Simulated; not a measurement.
## One structure, 3 elements: SnO2, SnS2, SnSe2

Plane-wave DFT with scalar-relativistic PAW potentials, cutoff 420 eV, Γ-centred meshes chosen by cell and gap, Gaussian smearing with energies taken to zero width. Every cell was relaxed (cell and atoms) in a run of its own, within the symmetry of its start. Functional: PBE.

All members share space group P-3m1 and the same sites; only the element on one set of sites changes (O, S, Se). Members needn't be the stable form of their composition. Energies over the elements, where given, are against the elements' standard states in the same functional (H₂, N₂, O₂ and halogens uncorrected, Hg as a solid). The first member:

Space group P-3m1 (No. 164). a = 3.228 Å, b = 3.228 Å, c = 5.483 Å, α = 90.00°, β = 90.00°, γ = 120.00°
```
atom site symmetry x y z
  Sn    1a      -3m.  0.0000  0.0000  0.0000
   O    2d       3m.  0.6667  0.3333  0.8155
```

Q: How do size, gap and binding change down the group?

A:
| compound | V (Å³/atom) | a (Å) | c (Å) | gap on mesh (eV) | energy over elements (eV/atom) |
| --- | --- | --- | --- | --- | --- |
| SnO2 | 16.49 | 3.228 | 5.483 | 2.30 | -1.459 |
| SnS2 | 27.03 | 3.703 | 6.828 | 1.54 | -0.384 |
| SnSe2 | 30.17 | 3.872 | 6.971 | 0.70 | -0.342 |

Over the series the volume grows at each step down the group; the gap narrows; binding against the elements weakens. Less electronegative, larger anions gain less from charge transfer and lattice energy, in line with the weaker binding.

Each cell of SnO2, SnS2, SnSe2 holds layers, and where no dispersion correction was added their binding is poorly described.

Timing: 7 timed runs behind this (inputs of 2 to 32 atoms) took 2.4 to 39 s of wall time each (median 16 s), on 1 to 10 threads of various Arm Neoverse and Intel Xeon processors (where recorded). Some hosts were shared, and the program was a development build.
